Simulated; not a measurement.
# LaMg3: one crystal by all-electron and frozen-core methods

Aim: solve LaMg3 at one geometry with all-electron LAPW, PAW on the default files and all-electron PAW on datasets made for the crystal, and see where they agree.

Program: an electronic-structure code. Level of theory: DFT PBE, scalar-relativistic. These are calculated values, not measurements.

### 1 The system as given

Symmetry: Fm-3m, No. 225, cubic system. Conventional cell: a = 7.493 Å, b = 7.493 Å, c = 7.493 Å, α = 90.00°, β = 90.00°, γ = 90.00°. La (site symmetry m-3m) has 8 Mg at 3.24 Å as nearest neighbours. Around Mg (site symmetry m-3m) lie 8 Mg at 3.24 Å. Mg (site symmetry -43m) is surrounded by 4 La at 3.24 Å and 4 Mg at 3.24 Å.

Structure file:

```cif
data_structure
_symmetry_space_group_name_H-M 'Fm-3m'
_symmetry_Int_Tables_number 225
_cell_length_a 7.4930
_cell_length_b 7.4930
_cell_length_c 7.4930
_cell_angle_alpha 90.000
_cell_angle_beta 90.000
_cell_angle_gamma 90.000
_cell_volume 420.69
loop_
_atom_site_label
_atom_site_type_symbol
_atom_site_symmetry_multiplicity
_atom_site_Wyckoff_symbol
_atom_site_fract_x
_atom_site_fract_y
_atom_site_fract_z
_atom_site_occupancy
La1 La 4 a 0.00000 0.00000 0.00000 1
Mg1 Mg 4 b 0.50000 0.00000 0.00000 1
Mg2 Mg 8 c 0.25000 0.75000 0.75000 1
```

The file gives the conventional cell by its symmetry; the runs use the cell typed in the input.

Structure: COD 1522791, as refined from experiment and not relaxed.

Atoms are numbered in the order of the input: La1, Mg2, Mg3, Mg4.

### 2 All-electron LAPW

Input file input.yaml:

```yaml
crystal:
  lattice:
    - [0.0, 3.7465, 3.7465]
    - [3.7465, 0.0, 3.7465]
    - [3.7465, 3.7465, 0.0]
  atoms:
    - { symbol: La, position: [0.0, 0.0, 0.0] }
    - { symbol: Mg, position: [0.5, 0.5, 0.5] }
    - { symbol: Mg, position: [0.25, 0.25, 0.25] }
    - { symbol: Mg, position: [0.75, 0.75, 0.75] }
kpoints:
  mp_grid: { grid: [8, 8, 8] }
  band_path:
    path:
      - [0.0, 0.0, 0.0]
      - [0.5, 0.0, 0.5]
      - [0.625, 0.25, 0.625]
      - [0.375, 0.375, 0.75]
      - [0.0, 0.0, 0.0]
      - [0.5, 0.5, 0.5]
      - [0.5, 0.25, 0.75]
      - [0.5, 0.0, 0.5]
    npoints: 8
scf:
  occupations: { method: fermi_dirac, width: 0.05 }
hamiltonian:
  xc: pbe
  pseudopotentials: { kind: all_electron, lapw: { basis_error: 0.001 } }
output:
  forces: true
  stress: true
  eigenvalues: true
  populations: true
  dos: { projected: true, de: 0.2, e_range: [-14, 8] }
```

Log:

```text
La: projections on atomic orbitals take those of the free atom 1s2 2s2 2p6 3s2 3p6 3d10 4s2 4p6 4d10 4f0 5s2 5p6 5d1 6s2, of charge +0.00 (hamiltonian.pseudopotentials.projection_atoms)
Mg: projections on atomic orbitals take those of the free atom 1s2 2s2 2p6 3s2, of charge +0.00 (hamiltonian.pseudopotentials.projection_atoms)
LAPW: plane waves up to 5.955 Å⁻¹, error target 1.0e-3 eV per atom; small_component_spin mean_spin; Mg in spheres of 1.468 Å, 10 of its electrons in bands, Dirac shells []; La in spheres of 1.777 Å, 27 of its electrons in bands, Dirac shells []
Engine: dft
Pseudopotentials: kind: all_electron
Pseudopotential: La, LAPW, valence charge 27, Koelling and Harmon's equation, gaussian nucleus
Pseudopotential: Mg, LAPW, valence charge 10, Koelling and Harmon's equation, gaussian nucleus
Functional definition: PBE
  parameter kappa = 0.804
  parameter beta = 0.06672455060314922
  exchange = pbe_x(kappa = kappa, mu = beta*pi^2/3)
  correlation = pbe_c(beta = beta)
Crystal: 4 atoms, lattice volume = 105.174 Å³
Basis set: ecut = 135.11198855799017 eV, 339 PW (Γ), exchange–correlation at level 2
Bands: 35, of which v1, the nominal top of the filled ones, is band 29 counted from 1 (28 counted from 0)
Symmetry: 48 space group operations
Space group: Fm-3m (ITA 225), of the structure as read, at distance tolerance 4.7e-5 Å
k-points: 29 of 512
Non-local potential: La, projectors of the file, none
Non-local potential: Mg, projectors of the file, none
Initial density: superposition of atomic densities (chi_scale 0.1, normalization cell, long waves kept (reshape's long-wave potential 0.00 eV rms))
Initial wavefunctions: plane waves of lowest kinetic energy (no species holds an atomic orbital)
Functional: x = pbe(κ = 0.804, μ = 0.2195149727645171), c = pbe(β = 0.06672455060314922)
iter 1 solved again at ethr=6.96e-4 eV; its pass at ethr=1.00e-1 eV (dr2=3.97e-1 eV) is discarded
SCF iter   1: F=—  HF=-247463.091012 eV  |F-HF|=—  |Δ(HF+E_count)|=         —  Δρ=1.24e-2  dr2=3.97e-1  ethr=6.96e-4  ⟨swp⟩=2.1  Hψ=6826  notcnv=0
preconditioner: auto → Kerker (q_TF=auto, 2.464 Å⁻¹)  [metal: Δε(μ)=0.061 eV  Ē_g=2.989 eV  σ=0.050 eV  W_gap=0.30  n_scr=26 (ndim 8)  ℏωp=10.9 eV  f_vac=0.000  D(μ)=3.08/eV (n_scr^D=14)]
SCF iter   2: F=—  HF=-247462.947256 eV  |F-HF|=—  |Δ(HF+E_count)|=   1.44e-1  Δρ=7.18e-3  dr2=9.92e-2  ethr=6.96e-4  ⟨swp⟩=3.1  Hψ=3445  notcnv=0  defer=1
SCF iter   3: F=—  HF=-247462.921169 eV  |F-HF|=—  |Δ(HF+E_count)|=   2.61e-2  Δρ=4.64e-3  dr2=5.13e-2  ethr=1.74e-4  ⟨swp⟩=2.0  Hψ=3242  notcnv=0
SCF iter   4: F=—  HF=-247462.909127 eV  |F-HF|=—  |Δ(HF+E_count)|=   1.20e-2  Δρ=1.92e-3  dr2=7.44e-3  ethr=8.99e-5  ⟨swp⟩=2.6  Hψ=3198  notcnv=0
iter 5 solved again at ethr=9.47e-7 eV; its pass at ethr=1.31e-5 eV (dr2=5.40e-4 eV) is discarded
SCF iter   5: F=—  HF=-247462.909516 eV  |F-HF|=—  |Δ(HF+E_count)|=   3.89e-4  Δρ=4.45e-4  dr2=5.37e-4  ethr=9.47e-7  ⟨swp⟩=2.0  Hψ=5159  notcnv=0
SCF iter   6: F=—  HF=-247462.909396 eV  |F-HF|=—  |Δ(HF+E_count)|=   1.20e-4  Δρ=1.88e-4  dr2=8.90e-5  ethr=9.41e-7  ⟨swp⟩=2.0  Hψ=3101  notcnv=0
SCF iter   7: F=—  HF=-247462.909371 eV  |F-HF|=—  |Δ(HF+E_count)|=   2.46e-5  Δρ=8.17e-5  dr2=1.50e-5  ethr=1.56e-7  ⟨swp⟩=2.3  Hψ=3112  notcnv=0
SCF iter   8: F=—  HF=-247462.909369 eV  |F-HF|=—  |Δ(HF+E_count)|=   2.07e-6  Δρ=2.23e-5  dr2=8.46e-7  ethr=2.63e-8  ⟨swp⟩=2.8  Hψ=3144  notcnv=0
SCF iter   9: F=—  HF=-247462.909369 eV  |F-HF|=—  |Δ(HF+E_count)|=   3.70e-8  Δρ=6.73e-6  dr2=7.46e-8  ethr=1.48e-9  ⟨swp⟩=2.1  Hψ=3103  notcnv=0
SCF iter  10: F=-247462.909369 eV  HF=-247462.909369 eV  |F-HF|=1.59e-8  |Δ(HF+E_count)|=   8.76e-9  Δρ=2.52e-6  dr2=1.84e-8  ethr=1.31e-10  ⟨swp⟩=2.5  Hψ=3125  notcnv=0
SCF 1 converged in 10 iterations: F = -247462.909369 eV  dr2 = 1.84e-8
NSCF: frozen V_eff on 57 k-points
SCF converged after 10 iterations
Free energy (F): -247462.909369 eV
Harris-Foulkes:  -247462.909369 eV  (|F-HF|=1.59e-8)
Internal energy: -247462.886305 eV  (E = F + TS)
E sigma→0 (E₀):  -247462.897837 eV
Entropy (-TS):   -0.023064 eV (-5.766 meV/atom)
Fermi energy:    8.375569 eV
--- Per-component energies (eV) ---
  E_band       = -3060.564805
  E_kinetic    = 263205.311871
  E_xc         = -6893.292174
  E_electrostatic = -503774.906002  (all electrons and nuclei)
  E_smearing   = -0.023064  (= −TS)
  E_closure    = 0.000000  (closes the sum)
  E_atoms      = -247453.024710  (free atoms, spherical and without spin; not in F)
  Σ components = -247462.909369   (vs F -247462.909369, Δ=0.00e0)
  Basis errors (estimates in eV, not in F): energy 2.8e-4 per atom: plane waves 2.7e-4 (1.4e-4 summed), levels above the bands 8.1e-17, relativity 4.2e-9, radial functions 1.4e-5, core shells 5.1e-7; eigenvalues (radial functions only) 1.1e-6; not estimated: angular momenta, meshes, grids; target (lapw.basis_error) 1.0e-3; muffin-tin radii Mg 1.468 Å, La 1.777 Å
--- Forces (eV/Å), atoms counted from 1 ---
  atom   1  La     0.00000000    -0.00000000    -0.00000000
  atom   2  Mg    -0.00000000     0.00000000     0.00000000
  atom   3  Mg     0.00000000     0.00000000    -0.00000000
  atom   4  Mg     0.00000000     0.00000000     0.00000000
  max |Σ_I F_I| component: 5.78e-19 eV/Å
--- Stress (GPa, compression-positive) ---
        0.242998      -0.000000       0.000000
       -0.000000       0.242998      -0.000000
        0.000000      -0.000000       0.242998
  P = ⅓ Tr σ = 0.2430 GPa (2.430 kbar)
--- Band table (eV; the first three rows and the last of 29) ---
  k-point 0: bands = ["-185.0655", "-185.0655", "-185.0655", "-89.0464", "-89.0464", "-89.0437", "-89.0437", "-89.0437", "-67.3266", "-67.3263", "-67.3125", "-34.0850", "-34.0850", "-34.0850", "-34.0845", "-34.0845", "-34.0845", "-34.0651", "-34.0651", "-34.0651", "-24.5500", "-8.2844", "-8.2844", "-8.2844", "2.6016", "7.5320", "7.5320", "7.5320", "9.1361", "9.1361", "9.2011", "9.5125", "9.5125", "9.5125", "10.1312"]
  k-point 1: bands = ["-185.0655", "-185.0655", "-185.0655", "-89.0464", "-89.0464", "-89.0437", "-89.0437", "-89.0437", "-67.3265", "-67.3263", "-67.3125", "-34.0855", "-34.0852", "-34.0852", "-34.0843", "-34.0843", "-34.0839", "-34.0652", "-34.0650", "-34.0650", "-24.5496", "-8.2952", "-8.2858", "-8.2858", "2.7582", "7.1466", "7.5852", "7.5852", "8.7963", "8.7963", "9.3011", "9.5385", "9.8166", "9.8166", "10.1321"]
  k-point 2: bands = ["-185.0655", "-185.0655", "-185.0655", "-89.0464", "-89.0464", "-89.0437", "-89.0437", "-89.0437", "-67.3265", "-67.3263", "-67.3125", "-34.0858", "-34.0856", "-34.0856", "-34.0841", "-34.0841", "-34.0835", "-34.0654", "-34.0649", "-34.0649", "-24.5486", "-8.3209", "-8.2893", "-8.2893", "3.2062", "6.4052", "7.5941", "7.5941", "8.6910", "8.6910", "9.0546", "9.8297", "10.0092", "10.0092", "10.1253"]
  k-point 28: bands = ["-185.0655", "-185.0655", "-185.0655", "-89.0464", "-89.0464", "-89.0437", "-89.0437", "-89.0437", "-67.3264", "-67.3264", "-67.3126", "-34.0878", "-34.0853", "-34.0853", "-34.0853", "-34.0827", "-34.0826", "-34.0654", "-34.0654", "-34.0643", "-24.5465", "-8.3315", "-8.3315", "-8.3102", "5.2800", "5.7702", "5.7702", "6.6998", "9.0373", "9.0373", "9.8447", "9.9923", "10.0083", "10.0485", "10.0495"]
--- Löwdin populations: 4 sites ---
  site symbol       q [e]
     0     La     58.6115
     1     Mg     11.0628
     2     Mg     11.0973
     3     Mg     11.0973
  spilling = 0.012162 (of n_electrons = 93.000000)
```

Run time: 17 s. Hardware: 1 thread, shared host.

In short: pressure 0.24 GPa; no gap.

Levels at the path's labelled points, in eV from the Fermi level:

| point | band 25 | band 26 | band 27 | band 28 | band 29 | band 30 | band 31 |
| --- | --- | --- | --- | --- | --- | --- | --- |
| Γ | -5.77 | -0.84 | -0.84 | -0.84 | 0.76 | 0.76 | 0.83 |
| X | -3.51 | -2.74 | -2.33 | -0.30 | -0.30 | 0.87 | 1.55 |
| U | -3.22 | -2.75 | -2.67 | -0.60 | -0.54 | 0.98 | 1.60 |
| K | -3.22 | -2.75 | -2.67 | -0.60 | -0.54 | 0.98 | 1.60 |
| Γ | -5.77 | -0.84 | -0.84 | -0.84 | 0.76 | 0.76 | 0.83 |
| L | -3.80 | -3.53 | -0.99 | -0.99 | 0.63 | 1.21 | 1.21 |
| W | -3.10 | -2.61 | -2.61 | -1.68 | 0.66 | 0.66 | 1.47 |
| X | -3.51 | -2.74 | -2.33 | -0.30 | -0.30 | 0.87 | 1.55 |

States per cell, counted by energy window (eV from the Fermi level, on a grid of 0.20 eV):

| from | to | total | La 4f | La 5d | Mg 3s | La 6s |
| --- | --- | --- | --- | --- | --- | --- |
| -6 | -5 | 0.18 | 0.00 | 0.00 | 0.11 | 0.06 |
| -5 | -4 | 0.70 | 0.00 | 0.03 | 0.44 | 0.19 |
| -4 | -3 | 1.30 | 0.00 | 0.22 | 0.84 | 0.19 |
| -3 | -2 | 2.18 | 0.01 | 0.75 | 1.20 | 0.10 |
| -2 | -1 | 1.55 | 0.02 | 0.84 | 0.44 | 0.08 |
| -1 | 0 | 2.85 | 0.10 | 1.59 | 0.12 | 0.23 |
| 0 | 1 | 2.29 | 0.36 | 1.12 | 0.12 | 0.22 |

### 3 PAW on the default files

input.yaml, as its differences from that of step 2:

```diff
@@ -27,3 +27,3 @@
   xc: pbe
-  pseudopotentials: { kind: all_electron, lapw: { basis_error: 0.001 } }
+  pseudopotentials: { kind: paw }
 output:
@@ -32,3 +32,5 @@
   eigenvalues: true
+  efg: { contact_densities: true }
   populations: true
+  bader: true
   dos: { projected: true, de: 0.2, e_range: [-14, 8] }
```

Log (excerpt; [...] marks lines left out):

```text
La: projections on atomic orbitals take those of the free atom [Kr 4d10] 4f0 5s2 5p6 5d1 6s2, of charge +0.00 (hamiltonian.pseudopotentials.projection_atoms); the dataset's partial waves leave at most 1.9e-5 of an orbital's norm unspanned inside its sphere
La: output.efg is read without spin–orbit coupling, which moves field gradients at and beside such atoms by some per cent and up to a factor of two; PAW files take it under magnetization.noncollinear and magnetization.spin_orbit
[...]
Pseudopotentials: kind: paw
Pseudopotential: La, paw, valence charge 11, recommended cutoff 420 eV (normal)
Pseudopotential: Mg, paw, valence charge 10, recommended cutoff 420 eV (normal)
Functional definition: PBE
[...]
Crystal: 4 atoms, lattice volume = 105.174 Å³
Basis set: ecut = 420 eV, 2085 PW (Γ), exchange–correlation on 72×72×72 points (8 copies of the dense FFT grid, shifted against one another)
[...]
  atom   2  Mg V_zz =    -0.000000   η = 0.0000   by run symmetry: forbidden
            electrostatic potential = -1101.870119 V   contact ρ = 7799.712077 e/Å³
  atom   3  Mg V_zz =    -0.000000   η = 0.0000   by run symmetry: forbidden
            electrostatic potential = -1101.993779 V   contact ρ = 7802.166577 e/Å³
  atom   4  Mg V_zz =    -0.000000   η = 0.0000   by run symmetry: forbidden
            electrostatic potential = -1101.993779 V   contact ρ = 7802.166577 e/Å³
--- Band table (eV; the first three rows and the last of 29) ---
[... band rows left out ...]
[...]
--- Löwdin populations: 4 sites ---
  site symbol       q [e]
     0     La     12.6464
     1     Mg      9.0595
     2     Mg      9.0943
     3     Mg      9.0943
  spilling = 0.026962 (of n_electrons = 41.000000)
--- Bader charges: 4 sites ---
  site symbol  charge [e]  shift [e]
     0     La      0.3779     0.0001
     1     Mg      0.6106     0.0001
     2     Mg     -0.4942     0.0001
     3     Mg     -0.4943     0.0001
  estimated error of the sums over rays = 7.9e-4 e
```

It took 34 s on 1 thread, shared host.

In short: pressure 0.25 GPa; no gap.

| atom | Bader charge (e) | basin volume (Å³) |
| --- | --- | --- |
| La1 | +0.38 | 33.20 |
| Mg2 | +0.61 | 16.95 |
| Mg3 | -0.49 | 27.51 |

### 4 All-electron PAW on datasets made for the crystal

input.yaml, as its differences from that of step 3:

```diff
@@ -27,3 +27,3 @@
   xc: pbe
-  pseudopotentials: { kind: paw }
+  pseudopotentials: { kind: all_electron, datasets: crystal }
 output:
@@ -33,4 +33 @@
   efg: { contact_densities: true }
-  populations: true
-  bader: true
-  dos: { projected: true, de: 0.2, e_range: [-14, 8] }
```

Log (excerpt; [...] marks lines left out):

```text
[...]
band count auto-derived: 21 (N_el = 17.0; filled up to band 9; 13 by the electrons, moments and atoms)
La: output.efg is read without spin–orbit coupling, which moves field gradients at and beside such atoms by some per cent and up to a factor of two; PAW files take it under magnetization.noncollinear and magnetization.spin_orbit
[...]
Pseudopotentials: kind: all_electron
Pseudopotential: La, paw, valence charge 11, recommended cutoff 240 eV (normal), Koelling and Harmon's equation, gaussian nucleus
Pseudopotential: Mg, paw, valence charge 2, recommended cutoff 240 eV (normal), Koelling and Harmon's equation, gaussian nucleus
Functional definition: PBE
[...]
Crystal: 4 atoms, lattice volume = 105.174 Å³
Basis set: ecut = 240 eV, 893 PW (Γ), exchange–correlation on 54×54×54 points (8 copies of the dense FFT grid, shifted against one another)
[...]
  P = ⅓ Tr σ = 0.2379 GPa (2.379 kbar)
--- PAW observables at the nuclei: V_zz in 10²¹ V/m², potentials from the cell's mean, atoms counted from 1 ---
  atom   1  La V_zz =    +0.000000   η = 0.0000   by run symmetry: forbidden
            electrostatic potential = -9870.269803 V   contact ρ = 2246646.255296 e/Å³
  atom   2  Mg V_zz =    +0.000000   η = 0.0000   by run symmetry: forbidden
            electrostatic potential = -1101.849500 V   contact ρ = 7804.088182 e/Å³
  atom   3  Mg V_zz =    +0.000000   η = 0.0000   by run symmetry: forbidden
            electrostatic potential = -1101.952742 V   contact ρ = 7806.538605 e/Å³
  atom   4  Mg V_zz =    +0.000000   η = 0.0000   by run symmetry: forbidden
            electrostatic potential = -1101.952742 V   contact ρ = 7806.538605 e/Å³
--- Band table (eV; the first three rows and the last of 29) ---
  k-point 0: bands = ["-24.5499", "-8.2844", "-8.2844", "-8.2844", "2.6016", "7.5320", "7.5320", "7.5320", "9.1361", "9.1361", "9.2011", "9.5123", "9.5123", "9.5123", "10.1309", "10.1309", "10.1309", "11.1648", "11.1648"]
[...]
```

Wall time 17 s (1 thread, shared host).

In short: pressure 0.24 GPa; no gap.

| atom | contact density (e/Å³) |
| --- | --- |
| La1 | 2246646 |
| Mg2 | 7804.088 |
| Mg3 | 7806.539 |

### 5 Side by side

```
          method  pressure (GPa)  SCF cycles, all passes
            LAPW            0.24                      10
             PAW            0.25                       6
crystal datasets            0.24                       9
```

### 6 What came out

| quantity | value |
| --- | --- |
| pressure | LAPW 0.24, PAW 0.25, crystal datasets 0.24 GPa |
| gap (LAPW) | none |
| Bader charges (PAW) | La1 +0.38, Mg2 +0.61, Mg3 -0.49 e |

**Reading.** The pressure is within half a GPa of zero, so the volume is close to equilibrium at this level. With 57 electrons in the bands of a cell, and no spin, a band must be partly filled: it is a metal at this level. La 5d carries the largest share, 69 %, of the projected states within 0.3 eV of the Fermi level. The projection holds only the free atom's occupied shells (La 6s, La 5d, La 4f, Mg 3s in this range). In pressure, PAW differs from LAPW by less than 0.01 GPa. Spin-orbit coupling is left out, though the cell holds La; in elements this heavy it can shift bands and gaps by tenths of an eV.
